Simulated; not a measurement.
The system is Cu3N.

```
Cu N
1.0
     3.80700    0.00000    0.00000
     0.00000    3.80700    0.00000
     0.00000    0.00000    3.80700
Cu N
3 1
Direct
  0.00000 0.00000 0.50000
  0.00000 0.50000 0.00000
  0.50000 0.00000 0.00000
  0.00000 0.00000 0.00000
```

| Item | Value |
| --- | --- |
| Program | unnamed code |
| Task | relaxation of cell and atoms |
| Functional | revPBE |
| Dispersion | D4 |
| Potentials or basis | built-in PAW |
| Cutoff | 420 eV (not typed: the program's choice for these potentials) |
| k mesh | 7 × 7 × 7 |
| Occupations | fermi-dirac, width 0.05 eV |
| Spin | no spin polarisation |

At the start: volume 13.79 Å³/atom.

Q: How do energy, volume and symmetry change on relaxing?

A: It ends after 5 steps and the volume is 13.49 Å³/atom (-2.2 %); space group Pm-3m (No. 221, to 0.05 Å).

Step by step:
```csv
step,energy change (eV),largest force (eV/Å),volume (Å³)
1,0.0000,0.0000,55.18
2,-0.0077,0.0000,54.66
3,-0.0124,0.0000,53.92
4,-0.0124,0.0000,53.95
5,-0.0107,0.0000,53.95
```

Final structure:
```xyz
4
Lattice="3.7786 0.0000 0.0000 0.0000 3.7786 0.0000 0.0000 0.0000 3.7786" Properties=species:S:1:pos:R:3 pbc="T T T"
Cu    0.0000    0.0000    1.8893
Cu    0.0000    1.8893    0.0000
Cu    1.8893    0.0000    0.0000
N     0.0000    0.0000    0.0000
```

Caveat: the plane-wave basis is chosen anew once the cell has moved, so the energies of steps on either side of that aren't comparable; the PAW data sets come from PBE, with cores solved anew for the run's functional, which leaves a small shift of forces and pressure.

Cost: the revPBE+D4 cell relaxation behind this (4 atoms in its input) took 22 s of wall time on 2 threads of Intel Xeon at 2.5 GHz (Skylake/Cascade Lake), with a peak memory of 0.38 GiB. Launch command: `dft run input.yaml --threads 2 --pin off --max-ram 5632MiB --backend cpu --events-out ev --progress --plain --runs-dir out`. The host was shared, and the program was a development build.
